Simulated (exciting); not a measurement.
# Ag (P6_3/mmc) in exciting: equation of state, part 2 of 2

exciting (release sodium).

## (3) Equation of state, PBEsol, 17.31 Å³/atom (volume scaled by 0.96)

input.xml reads:

```xml
<input>
  <title>Ag</title>
  <structure speciespath="./" tshift="false">
    <crystal scale="1">
      <basevect>5.380414078568 0.000000000000 0.000000000000</basevect>
      <basevect>-2.690207039284 4.659575274779 0.000000000000</basevect>
      <basevect>0.000000000000 0.000000000000 18.641861542878</basevect>
    </crystal>
    <species speciesfile="Ag.xml" rmt="2.3">
      <atom coord="0.000000000000 0.000000000000 0.500000000000"/>
      <atom coord="0.000000000000 0.000000000000 0.000000000000"/>
      <atom coord="0.666666666700 0.333333333300 0.750000000000"/>
      <atom coord="0.333333333300 0.666666666700 0.250000000000"/>
    </species>
  </structure>
  <groundstate do="fromscratch" ngridk="11 11 3" rgkmax="9" gmaxvr="14" lmaxapw="10" lmaxmat="10" lmaxvr="8" xctype="GGA_PBE_SOL" stype="Fermi Dirac" swidth="0.00183747" nempty="30" ValenceRelativity="iora*" epsengy="1e-05" epspot="1e-05" maxscl="60" outputlevel="normal"/>
</input>
```

Potentials or basis: all-electron LAPW+lo, shipped species files, valence relativity iora*.

Launch:

```bash
OMP_NUM_THREADS=1 exciting_smp
```

Hardware: 1 thread of Intel Xeon Platinum 8375C at 2.90GHz (Ice Lake), shared host.

It converged, with:

| Property | Result |
| --- | --- |
| Free energy | -578491.7441 eV |
| Band gap on the k mesh | none (metal or under the smearing width) |
| All electrons inside the program's atomic spheres | Ag 45.23 (radii Ag 2.3 bohr) |

Caveat: the log's total energy holds no entropy term; the free energy is that total less TS from the occupations.

## (4) Equation of state, PBEsol, 17.67 Å³/atom (volume scaled by 0.98)

Edit input.xml of step 3 so:

```diff
@@ -4,5 +4,5 @@
     <crystal scale="1">
-      <basevect>5.380414078568 0.000000000000 0.000000000000</basevect>
-      <basevect>-2.690207039284 4.659575274779 0.000000000000</basevect>
-      <basevect>0.000000000000 0.000000000000 18.641861542878</basevect>
+      <basevect>5.417521555034 0.000000000000 0.000000000000</basevect>
+      <basevect>-2.708760777612 4.691711292260 0.000000000000</basevect>
+      <basevect>0.000000000000 0.000000000000 18.770430168091</basevect>
     </crystal>
```

Launch:

```bash
OMP_NUM_THREADS=1 exciting_smp
```

Hardware: 1 thread of Intel Xeon Platinum 8375C at 2.90GHz (Ice Lake), shared host.

It converged, with:

```
Free energy                                       : -578491.7035 eV
Band gap on the k mesh                            : none (metal or under the smearing width)
All electrons inside the program's atomic spheres : Ag 45.22 (radii Ag 2.3 bohr)
```

Caveat: the log's total energy holds no entropy term; the free energy is that total less TS from the occupations.

## (5) Equation of state, PBEsol, 18.04 Å³/atom

Edit input.xml of step 4 so:

```diff
@@ -4,5 +4,5 @@
     <crystal scale="1">
-      <basevect>5.417521555034 0.000000000000 0.000000000000</basevect>
-      <basevect>-2.708760777612 4.691711292260 0.000000000000</basevect>
-      <basevect>0.000000000000 0.000000000000 18.770430168091</basevect>
+      <basevect>5.454127540895 0.000000000000 0.000000000000</basevect>
+      <basevect>-2.727063770447 4.723413005890 0.000000000000</basevect>
+      <basevect>0.000000000000 0.000000000000 18.897261246258</basevect>
     </crystal>
```

Potentials or basis: all-electron LAPW+lo, shipped species files, valence relativity iora*.

Launch:

```bash
OMP_NUM_THREADS=1 exciting_smp
```

INFO.OUT:

```text
================================================================================
EXCITING SODIUM started
[... 10 lines left out ...]

 Lattice vectors (cartesian) :
      5.4541275409      0.0000000000      0.0000000000
     -2.7270637704      4.7234130059      0.0000000000
      0.0000000000      0.0000000000     18.8972612463

 Reciprocal lattice vectors (cartesian) :
      1.1520055701      0.6651107260     -0.0000000000
      0.0000000000      1.3302214520      0.0000000000
      0.0000000000     -0.0000000000      0.3324918476

[... 582 lines left out ...]
 Charge distance                   (target) :  0.117665E-09  ( 0.100000E-04)

++++++++++++++++++++++++++++++++++++++++++++++++++++++++++++++++++++++++++++++++
| Convergency criteria checked for the last 2 iterations                       +
| Convergence targets achieved. Performing final SCF iteration                 +
++++++++++++++++++++++++++++++++++++++++++++++++++++++++++++++++++++++++++++++++
 Total energy                               :    -21259.17532860
 _______________________________________________________________
 Fermi energy                               :         0.26885434
 Kinetic energy                             :     22240.27109063
 Coulomb energy                             :    -42911.77014100
 Exchange energy                            :      -576.29018824
 Correlation energy                         :       -11.38609000

 DOS at Fermi energy (states/Ha/cell)       :        52.56628199

 Electron charges :
     core                                   :       112.00000000
     core leakage                           :         0.00000011
     valence                                :        76.00000000
     interstitial                           :         7.17220083
     charge in muffin-tin spheres :
                  atom     1    Ag          :        45.20701644
                  atom     2    Ag          :        45.20701644
                  atom     3    Ag          :        45.20688314
                  atom     4    Ag          :        45.20688314
     total charge in muffin-tins            :       180.82779917
     total charge                           :       188.00000000

++++++++++++++++++++++++++++++++++++++++++++++++++++++++++++++++++++++++++++++++
[... 12 lines left out ...]
| EXCITING SODIUM stopped                                                      =
================================================================================
```

LINENGY.OUT:

```text
Species :    1 (Ag), atom :    1
 APW functions :
  l =  0, order =  1 :   0.3325000000
  l =  1, order =  1 :   0.8425000000
  l =  2, order =  1 :   0.1675000000
  l =  3, order =  1 :   0.1500000000
  l =  3, order =  2 :   0.1500000000
  l =  4, order =  1 :   0.1500000000
[... 11 lines left out ...]
  l = 10, order =  1 :   0.1500000000
  l = 10, order =  2 :   0.1500000000
 local-orbital functions :
  l.o. =  1, l =  0, order =  1 :   0.3325000000
  l.o. =  1, l =  0, order =  2 :   0.3325000000
  l.o. =  2, l =  1, order =  1 :   0.8425000000
  l.o. =  2, l =  1, order =  2 :   0.8425000000
  l.o. =  3, l =  2, order =  1 :   0.1675000000
  l.o. =  3, l =  2, order =  2 :   0.1675000000
  l.o. =  4, l =  0, order =  1 :   0.3325000000
  l.o. =  4, l =  0, order =  2 :   0.3325000000
[... 94 lines left out ...]
  l = 10, order =  1 :   0.1500000000
  l = 10, order =  2 :   0.1500000000
 local-orbital functions :
  l.o. =  1, l =  0, order =  1 :   0.3325000000
  l.o. =  1, l =  0, order =  2 :   0.3325000000
  l.o. =  2, l =  1, order =  1 :   0.8425000000
  l.o. =  2, l =  1, order =  2 :   0.8425000000
  l.o. =  3, l =  2, order =  1 :   0.1675000000
  l.o. =  3, l =  2, order =  2 :   0.1675000000
  l.o. =  4, l =  0, order =  1 :   0.3325000000
  l.o. =  4, l =  0, order =  2 :   0.3325000000
  l.o. =  4, l =  0, order =  3 :   -3.102000000
  l.o. =  5, l =  1, order =  1 :   0.8425000000
  l.o. =  5, l =  1, order =  2 :   0.8425000000
  l.o. =  5, l =  1, order =  3 :   -1.759450000
```

WARNINGS.OUT:

```text
Inversion symmetry is present. Consider using input%groundstate%solver%type = "inversionsymmetry"
```

What came out:

```yaml
Free_energy: -578491.6460 eV
Band_gap_on_the_k_mesh: none (metal or under the smearing width)
All_electrons_inside_the_program's_atomic_spheres: Ag 45.21 (radii Ag 2.3 bohr)
```

Caveat: the log's total energy holds no entropy term; the free energy is that total less TS from the occupations.

## (6) Equation of state, PBEsol, 18.40 Å³/atom (volume scaled by 1.02)

Edit input.xml of step 5 so:

```diff
@@ -4,5 +4,5 @@
     <crystal scale="1">
-      <basevect>5.454127540895 0.000000000000 0.000000000000</basevect>
-      <basevect>-2.727063770447 4.723413005890 0.000000000000</basevect>
-      <basevect>0.000000000000 0.000000000000 18.897261246258</basevect>
+      <basevect>5.490248643441 0.000000000000 0.000000000000</basevect>
+      <basevect>-2.745124321815 4.754694798377 0.000000000000</basevect>
+      <basevect>0.000000000000 0.000000000000 19.022412318971</basevect>
     </crystal>
```

Potentials or basis: all-electron LAPW+lo, shipped species files, valence relativity iora*.

Launch:

```bash
OMP_NUM_THREADS=1 exciting_smp
```

Hardware: 1 thread of Intel Xeon Platinum 8375C at 2.90GHz (Ice Lake), shared host.

The run converged. Its results:

```yaml
Free_energy: -578491.5754 eV
Band_gap_on_the_k_mesh: none (metal or under the smearing width)
All_electrons_inside_the_program's_atomic_spheres: Ag 45.20 (radii Ag 2.3 bohr)
```

Caveat: the log's total energy holds no entropy term; the free energy is that total less TS from the occupations.

## (7) Equation of state, PBEsol, 18.76 Å³/atom (volume scaled by 1.04)

Edit input.xml of step 6 so:

```diff
@@ -4,5 +4,5 @@
     <crystal scale="1">
-      <basevect>5.490248643441 0.000000000000 0.000000000000</basevect>
-      <basevect>-2.745124321815 4.754694798377 0.000000000000</basevect>
-      <basevect>0.000000000000 0.000000000000 19.022412318971</basevect>
+      <basevect>5.525900607681 0.000000000000 0.000000000000</basevect>
+      <basevect>-2.762950303935 4.785570305038 0.000000000000</basevect>
+      <basevect>0.000000000000 0.000000000000 19.145937938089</basevect>
     </crystal>
```

Launch:

```bash
OMP_NUM_THREADS=1 exciting_smp
```

It converged, with:

```yaml
Free_energy: -578491.4926 eV
Band_gap_on_the_k_mesh: none (metal or under the smearing width)
All_electrons_inside_the_program's_atomic_spheres: Ag 45.19 (radii Ag 2.3 bohr)
```

Caveat: the log's total energy holds no entropy term; the free energy is that total less TS from the occupations.

## (8) Equation of state, PBEsol, 19.12 Å³/atom (volume scaled by 1.06)

Edit input.xml of step 7 so:

```diff
@@ -4,5 +4,5 @@
     <crystal scale="1">
-      <basevect>5.525900607681 0.000000000000 0.000000000000</basevect>
-      <basevect>-2.762950303935 4.785570305038 0.000000000000</basevect>
-      <basevect>0.000000000000 0.000000000000 19.145937938089</basevect>
+      <basevect>5.561098375870 0.000000000000 0.000000000000</basevect>
+      <basevect>-2.780549187840 4.816052466339 0.000000000000</basevect>
+      <basevect>0.000000000000 0.000000000000 19.267889875305</basevect>
     </crystal>
```

Launch:

```bash
OMP_NUM_THREADS=1 exciting_smp
```

The run converged. Its results:

```
Free energy                                       : -578491.4013 eV
Band gap on the k mesh                            : none (metal or under the smearing width)
All electrons inside the program's atomic spheres : Ag 45.18 (radii Ag 2.3 bohr)
```

Caveat: the log's total energy holds no entropy term; the free energy is that total less TS from the occupations.

## (9) Equation of state, PBEsol

Potentials or basis: all-electron LAPW+lo, shipped species files, valence relativity iora*.

No new run: the results of the series are fitted here.

Results:

```yaml
Equilibrium_volume: outside the volumes run
```

Energy against volume, from the lowest point:
| volume (Å³/atom) | energy (meV/atom) |
| --- | --- |
| 16.953 | 0.00 |
| 17.314 | 5.83 |
| 17.675 | 15.97 |
| 18.035 | 30.35 |
| 18.396 | 48.00 |
| 18.757 | 68.70 |
| 19.117 | 91.53 |

Caveat: the minimum lies near or beyond the end of the volumes run.
